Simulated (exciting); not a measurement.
The system is AgBr.

```xyz
2
Lattice="3.6041 0.0000 0.0000 0.0000 3.6041 0.0000 0.0000 0.0000 3.6041" Properties=species:S:1:pos:R:3 pbc="T T T"
Ag    0.0000    0.0000    0.0000
Br    1.8020    1.8020    1.8020
```

Measurements of this composition are mostly on another form, of space group No. 225.

Base run:

| Item | Value |
| --- | --- |
| Program | exciting sodium |
| Functional | RPBE |
| Potentials or basis | all-electron LAPW+lo, shipped species files, valence relativity iora* |
| rgkmax | 9 |
| k mesh | 7 × 7 × 7 |
| Occupations | gaussian, width 0.1 eV |
| Spin | no spin polarisation |

Its results: band gap on the k mesh 0.31 eV, indirect (least direct gap 1.53 eV).

Q: The run is repeated on the same cell with these changes: functional from RPBE to PBE; occupations from gaussian, width 0.1 eV to gaussian, width 0.05 eV. What comes out?

A: Band gap on the k mesh 0.15 eV, indirect (least direct gap 1.38 eV).

Caveats: an odd mesh through Γ misses points on the zone boundary, where band edges often lie.

Wall time of the runs with 2 atoms in the input: PBE single point, 2.2 min; RPBE single point, 2.5 min. They ran on one thread of Arm Neoverse V1. Launch command: `OMP_NUM_THREADS=1 exciting_smp`. This isn't a like-for-like benchmark. The hosts were shared with other jobs, which can slow a run.
